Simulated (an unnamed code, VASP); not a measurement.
Two plane-wave programs on Al

```
Al
1.0
     1.40935    0.81369    4.79793
    -1.40935    0.81369    4.79793
     0.00000   -1.62738    4.79793
Al
2
Cartesian
  0.0000 0.0000 0.0000
  0.0000 0.0000 7.1969
```

Alike in both runs: functional PBE; k mesh 6 × 6 × 6; occupations gaussian, width 0.1 eV; no spin polarisation.

The unnamed code relaxed the structure, and its values are those at the end. VASP's run is a single point on that final structure, the one shown.

|  | VASP | unnamed code |
| --- | --- | --- |
| version | VASP 6.6.1 | unnamed code |
| potentials or method | VASP PAW PBE potentials, release 64 (Al) | scalar-relativistic, plane waves, PAW |
| plane-wave cutoff (eV) | 520 | 420 |
| valence electrons in the cell | 6 | 6 |

The unnamed code gave:

```
gap on the k mesh at the Fermi level (eV) : none
pressure (GPa)                            : 0.1
```

Task: Which values does VASP return?

Result: gap on the k mesh at the Fermi level (eV): none; pressure (GPa): 0.0.

A gap of «none» marks a metal or a gap that the smearing closes. The functional is the same, so the differences come from potentials, cutoffs and numerics.

Caveats: the k mesh is coarse (spacing up to 0.44 Å⁻¹), so the values aren't converged.

Time and hardware:

- unnamed code: 7.2 s of wall time on 2 threads of an Intel Xeon Platinum 8488C (Sapphire Rapids), started by `dft run input.yaml --threads 2 --pin off --max-ram 5120MiB --backend cpu --events-out ev --progress --plain --runs-dir out`.

Each time is that of a single run on a host shared with other jobs, which can slow it. The unnamed code's time covers its whole relaxation, of 20 steps. The unnamed code was a development build. These times show the scale of the cost.
